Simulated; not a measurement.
ScBe13: Coordination and ⁹Be quadrupole coupling

Cell: a computed structure from the Materials Project (it need not be an observed phase).

```cif
data_structure
_symmetry_space_group_name_H-M 'P 1'
_symmetry_Int_Tables_number 1
_cell_length_a 7.1033
_cell_length_b 7.1033
_cell_length_c 7.1033
_cell_angle_alpha 60.000
_cell_angle_beta 60.000
_cell_angle_gamma 60.000
_cell_volume 253.43
loop_
_atom_site_label
_atom_site_type_symbol
_atom_site_fract_x
_atom_site_fract_y
_atom_site_fract_z
_atom_site_occupancy
Sc1 Sc 0.25000 0.25000 0.25000 1
Sc2 Sc 0.75000 0.75000 0.75000 1
Be3 Be 0.29276 0.06247 0.93753 1
Be4 Be 0.06247 0.29276 0.70724 1
Be5 Be 0.70724 0.93753 0.06247 1
Be6 Be 0.93753 0.70724 0.29276 1
Be7 Be 0.93753 0.29276 0.06247 1
Be8 Be 0.06247 0.93753 0.29276 1
Be9 Be 0.29276 0.93753 0.70724 1
Be10 Be 0.29276 0.70724 0.06247 1
Be11 Be 0.70724 0.06247 0.29276 1
Be12 Be 0.93753 0.06247 0.70724 1
Be13 Be 0.06247 0.70724 0.93753 1
Be14 Be 0.70724 0.29276 0.93753 1
Be15 Be 0.43753 0.20724 0.56247 1
Be16 Be 0.20724 0.43753 0.79276 1
Be17 Be 0.56247 0.79276 0.43753 1
Be18 Be 0.79276 0.56247 0.20724 1
Be19 Be 0.20724 0.56247 0.43753 1
Be20 Be 0.56247 0.43753 0.20724 1
Be21 Be 0.56247 0.20724 0.79276 1
Be22 Be 0.79276 0.20724 0.43753 1
Be23 Be 0.43753 0.79276 0.20724 1
Be24 Be 0.43753 0.56247 0.79276 1
Be25 Be 0.79276 0.43753 0.56247 1
Be26 Be 0.20724 0.79276 0.56247 1
Be27 Be 0.00000 0.00000 0.00000 1
Be28 Be 0.50000 0.50000 0.50000 1
```

Sites (sets of like atoms) are named by element and the number of their first atom in this list.

Level of theory: DFT, PBE, plane waves and PAW, scalar-relativistic, 420 eV cutoff, Γ-centred 5×5×5 k-points, Fermi–Dirac smearing 0.05 eV.

Q(⁹Be) = 52.88 mb.

Q: Rank these Be sites by |C_Q|, smallest first.
A. Be3: 10 Be at 2.13–2.31 Å
B. Be27: 12 Be at 2.13 Å

A: B (0 MHz, η = –), A (0.187 MHz, η = 0.95).

Be27 sits on a cubic site, where every gradient vanishes.

The run finds no gap above 0.1 eV (a metal, or nearly one), so the gradients can move by 10 % or more with the k-mesh.

The run behind this (28 atoms in its input) took 16 s (wall time) on one thread of Intel Xeon Platinum 8375C (Ice Lake). Command: `dft run input.yaml --threads 1 --pin off --max-ram 2560MiB --backend cpu --events-out ev --progress --plain --runs-dir out`. The host was shared with other jobs. The program was a development build.
